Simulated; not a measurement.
# CuO (Cccm): band structure with PBEsol

Aim: the band structure of CuO with PBEsol.

Program: an electronic-structure code. These are calculated values, not measurements. Logs are shortened: lines on timing, memory, paths and dates and some standing lists are left out, and cuts for length are marked.

## (1) Starting point

The structure is orthorhombic, space group Cccm (No. 66). Conventional cell: a = 3.982 Å, b = 4.307 Å, c = 5.156 Å, α = 90.00°, β = 90.00°, γ = 90.00°. Cu (site symmetry 2/m) has 4 O at 1.95 Å as nearest neighbours. Around O (site symmetry 222) lie 4 Cu at 1.95 Å.

Measurements of this composition are mostly on another form, of space group No. 15.

## (2) Band structure, PBEsol

Contents of input.yaml:

```yaml
crystal:
  lattice:
    - [1.990968, -2.15355, 0.0]
    - [1.990968, 2.15355, 0.0]
    - [0.0, 0.0, 5.155928]
  atoms:
    - { symbol: Cu, position: [0.5, 0.0, 0.0] }
    - { symbol: Cu, position: [0.0, 0.5, 0.5] }
    - { symbol: O, position: [0.5, 0.5, 0.25] }
    - { symbol: O, position: [0.5, 0.5, 0.75] }
hamiltonian:
  xc: pbesol
  pseudopotentials: { kind: paw }
kpoints:
  mp_grid: { grid: [9, 9, 5] }
  band_path:
    path:
      - [[0.0, 0.0, 0.0], [0.463677429, 0.463677429, 0.0], [0.0, 0.5, 0.0], [0.0, 0.5, 0.5], [0.463677429, 0.463677429, 0.5], [0.0, 0.0, 0.5], [0.0, 0.0, 0.0], [-0.5, 0.5, 0.0], [-0.463677429, 0.536322571, 0.0], [-0.463677429, 0.536322571, 0.5], [-0.5, 0.5, 0.5], [-0.5, 0.5, 0.0]]
      - [[0.0, 0.0, 0.5], [-0.5, 0.5, 0.5]]
    npoints: 14
scf:
  occupations: { method: fermi_dirac, width: 0.05 }
  n_extra_bands: 10
output:
  forces: true
  stress: true
  eigenvalues: true
  fatbands: true
```

Potentials or basis: built-in PAW.

The run is started by

```sh
dft run input.yaml --threads 2 --pin off --max-ram 5632MiB --backend cpu --events-out ev --progress --plain --runs-dir out
```

What it wrote:

```text
Warning: RAYON_NUM_THREADS=2 ignored (pool sized by the plan → 2); use --threads N
scf.n_extra_bands = 10 over 25 filled bands (N_el = 50.0): the run solves 35 bands
Engine: dft, x86_64-unknown-linux-gnu
Pseudopotentials: kind: paw
Pseudopotential: Cu, paw, valence charge 19, recommended cutoff 420 eV (normal), Cu.paw
Pseudopotential: O, paw, valence charge 6, recommended cutoff 420 eV (normal), O.paw
Functional definition: PBEsol
  exchange = pbesol_x
  correlation = pbesol_c
Crystal: 4 atoms, lattice volume = 44.214 Å³
Basis set: ecut = 420 eV, 841 PW (Γ), exchange–correlation on 40×40×72 points (8 copies of the dense FFT grid, shifted against one another)
Bands: 35, of which v1, the nominal top of the filled ones, is band 25 counted from 1 (24 counted from 0)
Symmetry: 8 space group operations
Space group: Cccm (ITA 66), of the structure as read, at distance tolerance 3.5e-5 Å
k-points: 75 of 405
Non-local potential: Cu, projectors of the file, l = 0: 3, l = 1: 2, l = 2: 3, l = 3: 1
Non-local potential: O, projectors of the file, l = 0: 2, l = 1: 2, l = 2: 1
PAW form: soft (Blöchl's): semilocal exchange-correlation on the pseudo side does not see the compensation charge
PAW frozen core: Cu, regenerated for the run's functional, and the local potential with it (the file was generated under x = pbe(κ = 0.804, μ = 0.2195149727645171), c = pbe(β = 0.06672455060314922))
PAW frozen core: O, regenerated for the run's functional, and the local potential with it (the file was generated under x = pbe(κ = 0.804, μ = 0.2195149727645171), c = pbe(β = 0.06672455060314922))
PAW one-centre angular grid: Cu, 590 points (default); XC on 64 Gauss nodes
PAW one-centre angular grid: O, 110 points (default); XC on 64 Gauss nodes
Initial density: superposition of atomic densities (neutral atoms: chi_scale 0, normalization atom), corrected by the library's trained network
Initial wavefunctions: pseudopotential atomic-orbital guess
Functional: x = pbesol(κ = 0.804, μ = 0.12345679012345678), c = pbesol(β = 0.046)
SCF iter   1: F=—  HF=-14296.558504 eV  |F-HF|=—  |Δ(HF+E_count)|=         —  Δρ=1.91e-2  dr2=1.11e-1  ethr=1.77e-3  ⟨swp⟩=5.3  Hψ=9932  notcnv=0  defer=18
preconditioner: auto → LDOS  [metal: Δε(μ)=0.027 eV  Ē_g=15.118 eV  σ=0.050 eV  W_gap=0.13  n_scr=16 (ndim 8)  ℏωp=32.6 eV  f_vac=0.043  D(μ)=2.21/eV (n_scr^D=18)  β→1.0]
SCF iter   2: F=—  HF=-14296.589744 eV  |F-HF|=—  |Δ(HF+E_count)|=   3.12e-2  Δρ=2.84e-2  dr2=1.88e-1  ethr=2.21e-4  ⟨swp⟩=2.4  Hψ=5719  notcnv=0  defer=220  recentre
SCF iter   3: F=—  HF=-14296.526217 eV  |F-HF|=—  |Δ(HF+E_count)|=   6.35e-2  Δρ=3.85e-3  dr2=5.53e-3  ethr=2.21e-4  ⟨swp⟩=2.2  Hψ=4664  notcnv=0  defer=220
SCF iter   4: F=—  HF=-14296.524962 eV  |F-HF|=—  |Δ(HF+E_count)|=   1.25e-3  Δρ=1.86e-3  dr2=1.03e-3  ethr=1.11e-5  ⟨swp⟩=2.3  Hψ=4153  notcnv=0  defer=219
SCF iter   5: F=—  HF=-14296.524808 eV  |F-HF|=—  |Δ(HF+E_count)|=   1.55e-4  Δρ=4.60e-4  dr2=6.14e-5  ethr=2.05e-6  ⟨swp⟩=1.5  Hψ=2794  notcnv=0  defer=219
SCF iter   6: F=—  HF=-14296.524673 eV  |F-HF|=—  |Δ(HF+E_count)|=   1.35e-4  Δρ=2.80e-5  dr2=2.29e-7  ethr=1.23e-7  ⟨swp⟩=2.0  Hψ=2967  notcnv=0  defer=219
SCF iter   7: F=-14296.524673 eV  HF=-14296.524673 eV  |F-HF|=1.18e-8  |Δ(HF+E_count)|=   1.03e-7  Δρ=6.16e-6  dr2=8.33e-9  ethr=2.00e-10  ⟨swp⟩=8.0  Hψ=12496  notcnv=0
SCF 1 converged in 7 iterations: F = -14296.524673 eV  dr2 = 8.33e-9
NSCF: frozen V_eff on 170 k-points
SCF converged after 7 iterations
Free energy (F): -14296.524673 eV
Harris-Foulkes:  -14296.524673 eV  (|F-HF|=1.18e-8)
Internal energy: -14296.505400 eV  (E = F + TS)
E sigma→0 (E₀):  -14296.515036 eV
Entropy (-TS):   -0.019274 eV (-4.818 meV/atom)
Fermi energy:    10.707988 eV
--- Per-component energies (eV) ---
  E_band       = -929.948917
  E_kinetic    = 939.780049
  E_local      = -10135.113938  (includes V_loc(G=0)·N_el)
  E_nonlocal   = 880.179114
  E_hartree    = 4379.902296
  E_xc         = -319.939542
  E_vxc        = -412.749180  (∫ρ·V_xc dr)
  E_paw        = -3552.898077  (= ΣΔE_a)
  E_vpaw       = -961.864116  (= ΣTr[D̂ρ^β])
  E_aug_tail   = 0.005533  (compensation charges beyond the density's cutoff)
  E_ewald      = -6488.903815
  E_core_change = 0.482980  (= ΣΔE_core)
  E_smearing   = -0.019274  (= −TS)
  E_closure    = 0.000000  (closes the sum)
  Σ components = -14296.524673   (vs F -14296.524673, Δ=0.00e0)
--- Forces (eV/Å), atoms counted from 1 ---
  atom   1  Cu     0.00000000     0.00000000    -0.00000000
  atom   2  Cu    -0.00000000     0.00000000     0.00000000
  atom   3  O      0.00000000     0.00000000    -0.00000000
  atom   4  O      0.00000000     0.00000000     0.00000000
  max |Σ_I F_I| component: 1.26e-29 eV/Å
--- Stress (GPa, compression-positive) ---
       -4.428910      -0.000000       0.000000
       -0.000000      -6.072025      -0.000000
        0.000000      -0.000000      -7.620351
  P = ⅓ Tr σ = -6.0404 GPa (-60.404 kbar)
--- Band table (eV; the first three rows and the last of 75) ---
  k-point 0: bands = ["-101.6506", "-101.6503", "-59.3000", "-59.2997", "-59.2623", "-59.2565", "-58.9578", "-58.9574", "-9.0384", "-7.6999", "2.5196", "5.1969", "5.3601", "6.9963", "7.2591", "7.2701", "7.4518", "7.7471", "8.2025", "8.3286", "8.3834", "8.3926", "8.4578", "8.8505", "11.3161", "11.5007", "12.0606", "16.6790", "17.9460", "23.8730", "25.0584", "25.1700", "25.3967", "25.9746", "26.3778"]
  k-point 1: bands = ["-101.6507", "-101.6503", "-59.3000", "-59.2998", "-59.2617", "-59.2571", "-58.9578", "-58.9575", "-8.9313", "-7.8551", "2.9114", "5.2227", "5.3576", "6.8075", "7.0893", "7.0900", "7.1894", "7.4506", "8.3258", "8.3953", "8.4493", "8.6179", "8.6929", "8.7548", "11.1575", "11.3240", "12.5831", "15.7809", "19.1789", "23.9950", "24.7780", "25.2770", "25.3193", "26.0132", "26.0220"]
  k-point 2: bands = ["-101.6506", "-101.6504", "-59.2999", "-59.2998", "-59.2603", "-59.2585", "-58.9577", "-58.9576", "-8.6346", "-8.2275", "3.9675", "5.2838", "5.3376", "5.4092", "6.8846", "6.8894", "7.2838", "7.4117", "8.4047", "8.4130", "8.4286", "8.5552", "9.0871", "9.1384", "10.8676", "10.9514", "13.6002", "14.6683", "21.1578", "23.2174", "24.3838", "25.0954", "25.5966", "25.6453", "26.2365"]
  k-point 74: bands = ["-101.6494", "-101.6494", "-59.3114", "-59.3105", "-59.2575", "-59.2571", "-58.9665", "-58.9660", "-7.7515", "-7.5951", "4.4318", "4.8121", "4.8751", "5.2574", "5.3516", "5.5579", "7.7631", "8.0056", "8.3989", "8.4259", "8.7241", "8.7348", "9.2990", "9.3406", "9.8929", "10.6444", "14.1912", "15.3815", "20.5740", "20.8506", "22.2006", "22.6677", "25.0909", "25.3949", "26.8561"]
```

Run time: 6.3 s. Hardware: 2 threads of AMD EPYC 7R13 (Zen 3), shared host; peak memory 0.41 GiB.

What came out:

```yaml
Free_energy: -14296.5247 eV
Pressure: -6.0 GPa
Band_gap_on_the_k_mesh: none (metal or under the smearing width)
```

Levels at the corners of the path, in eV from the Fermi level:
```
point  band 23  band 24  band 25  band 26  band 27  band 28
    Γ    -2.25    -1.86     0.61     0.79     1.35     5.97
    X    -1.56    -1.20    -1.18     1.14     2.23     6.93
    S    -1.52    -1.47     0.24     0.48     3.58     5.86
    R    -1.96    -1.77    -0.13     0.70     4.24     5.85
    A    -1.38    -1.38    -0.47    -0.47     4.00     4.00
    Z    -1.51    -1.51     0.13     0.13     3.43     3.43
    Γ    -2.25    -1.86     0.61     0.79     1.35     5.97
    Y    -1.58    -1.17    -1.11     1.15     2.07     7.14
   X1    -1.56    -1.20    -1.18     1.14     2.23     6.93
   A1    -1.38    -1.38    -0.47    -0.47     4.00     4.00
    T    -1.36    -1.36    -0.49    -0.49     3.95     3.95
    Y    -1.58    -1.17    -1.11     1.15     2.07     7.14
    Z    -1.51    -1.51     0.13     0.13     3.43     3.43
    T    -1.36    -1.36    -0.49    -0.49     3.95     3.95
```

Caveat: the pressure holds a Pulay correction of +0.7 GPa for the finite cutoff; the run has no spin polarisation; semilocal functionals often make such compounds metallic where correlation or magnetic order opens a gap, which also shifts bond lengths; the PAW data sets come from PBE, with cores solved anew for the run's functional, which leaves a small shift of forces and pressure.
